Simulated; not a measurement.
## ZnO (P6_3mc), random displacements

Level of theory: DFT PBE, scalar-relativistic, plane waves, PAW. Settings: plane waves to 420 eV, k-mesh 12×12×6 (Γ-centred), Gaussian smearing 0.05 eV. No spin polarisation. Energies are free energies at this smearing, counted from the undisturbed cell; pressure is positive in compression.

Reference structure (relaxed at this level):

```
Zn O
1.0
     3.27948    0.00000    0.00000
    -1.63974    2.84011    0.00000
     0.00000    0.00000    5.29313
Zn O
2 2
Direct
  0.33333 0.66667 0.00150
  0.66667 0.33333 0.50150
  0.33333 0.66667 0.38060
  0.66667 0.33333 0.88060
```

After a displacement of all atoms with no net shift and a strain of the cell, the run gives ΔE = 144.7 meV/atom; stress (xx, yy, zz, yz, xz, xy; compression positive) (11.25, 4.09, -0.64, -3.28, 3.56, -10.86) GPa; gap on the mesh 0.75 eV.

```
atom Fx (eV/Å) Fy Fz
 Zn1     -1.287  -0.230   1.293
 Zn2      2.270  -1.147   0.146
  O3     -2.216   1.569  -0.284
  O4      1.232  -0.192  -1.155
```

Which displacements (Å, in the unstrained cell) and strain were applied?

| atom | ux | uy | uz |
| --- | --- | --- | --- |
| Zn1 | 0.14 | 0.16 | -0.12 |
| Zn2 | -0.17 | -0.08 | 0.03 |
| O3 | 0.04 | -0.18 | -0.02 |
| O4 | -0.01 | 0.10 | 0.11 |
Strain (Voigt, engineering shear): (-0.0079, 0.0101, -0.0069, 0.0193, -0.0130, 0.0051).

Cost: 1 run of about 0.88 core-minutes, on Arm Neoverse V1 (shared hosts).